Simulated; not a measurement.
**NbP2: tests of the settings**

One table from this session's results is given with a row withheld; the runs are named, their logs left out.

Method: DFT PBEsol, scalar-relativistic, plane waves, PAW for the base; runs at other levels say so in their headings and inputs.

1 further run of the same task is left out (it didn't finish).

## The system as given

Symmetry: C2/m, No. 12, monoclinic system. The conventional cell has a = 8.888 Å, b = 3.304 Å, c = 7.578 Å, α = 90.00°, β = 119.07°, γ = 90.00°. Nb (site symmetry m) has 8 P at 2.59 to 2.64 Å as nearest neighbours. P (site symmetry m) has 5 Nb at 2.61 to 2.64 Å as nearest neighbours. Around P (site symmetry m) lie 1 P at 2.19 Å and 3 Nb at 2.59 Å.

Coordinates:

```
Nb P
1.0
     4.44400   -1.65186    0.00000
     4.44400    1.65186    0.00000
    -3.68224    0.00000    6.62289
Nb P
2 4
Direct
  0.84015 0.84015 0.79883
  0.15985 0.15985 0.20117
  0.59729 0.59729 0.90152
  0.40271 0.40271 0.09848
  0.13268 0.13268 0.52639
  0.86732 0.86732 0.47361
```

The structure comes from the Materials Project (structure only); it is used as listed.

The first run:

File input.yaml:

```yaml
crystal:
  lattice:
    - [4.4440017392, -1.6518649596, 0.0]
    - [4.4440017392, 1.6518649596, 0.0]
    - [-3.6822424675, 0.0, 6.6228937678]
  atoms:
    - { symbol: Nb, position: [0.84014981, 0.84014981, 0.79883344] }
    - { symbol: Nb, position: [0.15985019, 0.15985019, 0.20116656] }
    - { symbol: P, position: [0.59729157, 0.59729157, 0.90151873] }
    - { symbol: P, position: [0.40270843, 0.40270843, 0.09848127] }
    - { symbol: P, position: [0.13267672, 0.13267672, 0.52639047] }
    - { symbol: P, position: [0.86732328, 0.86732328, 0.47360953] }
basis:
  ecutwfc: 420
kpoints:
  mp_grid: { grid: [6, 6, 4] }
hamiltonian:
  xc: pbesol
scf:
  occupations: { method: gaussian, width: 0.1 }
output:
  forces: true
  stress: true
  eigenvalues: true
```

The run is started by

```
dft run input.yaml --threads 1 --pin off --max-ram 2560MiB --backend cpu --events-out ev --progress --plain --runs-dir out
```

Among the steps run: Probe: one point at the start; The base run; Relaxing with functional LDA; Relaxing with functional PBEsol; Relaxing with functional PBE; Relaxation, functional: r2SCAN.

One table of the session follows, with a row left open; its other results are not shown here.

| functional | a (Å) | b (Å) | c (Å) | volume (Å³/atom) |
| --- | --- | --- | --- | --- |
| LDA | ? | ? | ? | ? |
| PBEsol | 8.818 | 3.240 | 7.495 | 15.62 |
| PBE | 8.891 | 3.283 | 7.567 | 16.10 |
| r2SCAN | 8.872 | 3.294 | 7.558 | 16.09 |

Estimate the missing values for LDA.

The run gave: a (Å): 8.778; b (Å): 3.226; c (Å): 7.455; volume (Å³/atom): 15.39. In the column «a (Å)» it is the lowest.

Wall time of the runs with 6 atoms in the input, where recorded: PBEsol single point (2 runs), 8.1 to 48 s each; PBE cell relaxation, 4.7 min; LDA cell relaxation, 4.8 min; PBEsol cell relaxation, 5.7 min; r2SCAN cell relaxation, 6.6 min. They ran on one thread of Arm Neoverse V2. The times give a sense of scale, and aren't a controlled comparison. The hosts were shared, and the program was a development build.
